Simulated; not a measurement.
## One input on several machines: PBE, all-electron LAPW, a 3×3×1 supercell of SrZnAsF (P4/nmm), atoms displaced at random by about 0.04 Å along each cell vector

Program: an electronic-structure code. No other job shared the machine, and each run was timed once from launch to exit. Hardware: a node with four NVIDIA GB300 Max-Q cards and 144 Grace (Neoverse V2) cores; a node with four NVIDIA GB200 cards and 144 Grace (Neoverse V2) cores; a node with eight NVIDIA H100 80GB cards and 96 AMD EPYC 7R13 cores; an Intel Xeon 6975P-C node (Granite Rapids, 96 cores, 192 hardware threads, 360 GiB). Times and memory are rounded to two significant figures, and ratios are formed from the unrounded values. A row is a single run, so small differences between rows aren't established. System services beside the runs took up to 6 cores (rounded up). Runs with a thread on every core shared the cores with them. Precision is the program's default, which can work at lower precision in parts of a run. Card memory is the largest of readings taken every 0.4 s, so short peaks can be missed, and it isn't given for runs under about 3 s. It shows what a run took, which needn't be the least that it can run in: the program holds more work at once where threads and free memory allow.

Commands are shown without the flags for output files and display.

| Item | Value |
| --- | --- |
| atoms | 72 |
| electrons in bands | 1404 |
| cell volume | 1425 Å³ |
| cutoff (chosen by the program) | 369.1 eV |
| k mesh | 2×2×2 |
| k points solved | 8 |
| symmetry operations used (translations within a supercell counted) | 1 |
| plane waves at Γ | 22965 |
| dense FFT grid | 80×80×60 |
| bands at the start | 843 |
| spin | none |
| first density | superposed atoms |

The input file:

```yaml
crystal:
  lattice:
    - [12.461811, 0.000000, 0.000000]
    - [0.000000, 12.461811, 0.000000]
    - [0.000000, 0.000000, 9.174868]
  atoms:
    - { symbol: Sr, position: [-0.001498, 0.170608, 0.845414] }
    - { symbol: Sr, position: [0.172469, -0.002825, 0.154612] }
    - { symbol: Zn, position: [0.171202, 0.163228, 0.504102] }
    # ... 68 more atoms, left out here ...
    - { symbol: F, position: [0.669758, 0.674319, -0.009695] }
kpoints:
  mp_grid: { grid: [2, 2, 2] }
hamiltonian:
  xc: pbe
  pseudopotentials: { kind: all_electron, lapw: {} }
scf:
  occupations: { method: gaussian, width: 0.05 }
output: { eigenvalues: true }
```

```csv
machine share,command,wall time,SCF clock,outside it,CPU time,SCF iterations,threads,host memory (GiB),fullest card (GiB),remarks
1 × GB200,dft run input.yaml --backend cuda --devices 1,59 s,57 s,2.0 s,13 min,15,144,14,98,card 98 of 185 GiB; slots 8→7
1 × GB300,dft run input.yaml --backend cuda --devices 1,2.0 min,120 s,1.8 s,19 min,15,144,15,160,band table 16 s
1 × H100,dft run input.yaml --backend cuda --devices 1,84 s,81 s,3.2 s,8.4 min,15,96,13,68,card 68 of 80 GiB; slots 8→2
"144 threads, Grace of the GB300 node",dft run input.yaml --backend cpu,5.7 min,5.7 min,1.0 s,11 h,15,144,65,,
"96 threads, Xeon 6975P-C",dft run input.yaml --backend cpu,3.0 min,3.0 min,0.79 s,3.8 h,15,96,64,,
```

The SCF clock is the program's own. It runs from the start of the first SCF loop to the final result and holds forces, stress, later SCFs and response steps. Outside it lie start-up, exit and the set-up ahead of the first loop, which depends on the cell and the method.

LAPW's cutoff and plane waves are those at the start; the program can enlarge the basis.

«slots a→b»: to fit the memory the program cut the eigensolver solves (one k point and spin each) that it holds at once from a to b, which trades time for memory. «band table a s»: behind the SCF the program solved its bands further for a band table, asked for or not, which took a s of the SCF clock (told where that is 5 % of it or more). «card a of b GiB» or «host a of b GiB»: the run took three quarters or more of a card's memory (or the program reckoned to fill 85 % of what was free), or 60 % or more of the host memory that it had. The program fits its work to the free memory, so such a run may be limited by memory even where its log doesn't say so. Rows whose remarks tell of memory aren't like for like with rows without.

The machines don't compute alike at the default precision: the logs show emulated matrix products on GB200 and GB300, and some doubles held as pairs of floats on GB300.

The runs on cards also kept host threads busy (see the CPU time), so differences between cards can come from their hosts too.

Among these rows the slowest by wall time (144 threads, Grace of the GB300 node) takes 5.8 times as long as the fastest (1 × GB200, see its remark on memory).

**Question.** How long does the same input take on 144 threads, Grace of the GB200 node (dft run input.yaml --backend cpu)?

**Answer.** 5.7 min, in 15 SCF iterations, at two digits the same as the time on 144 threads, Grace of the GB300 node; peak host memory 64 GiB.
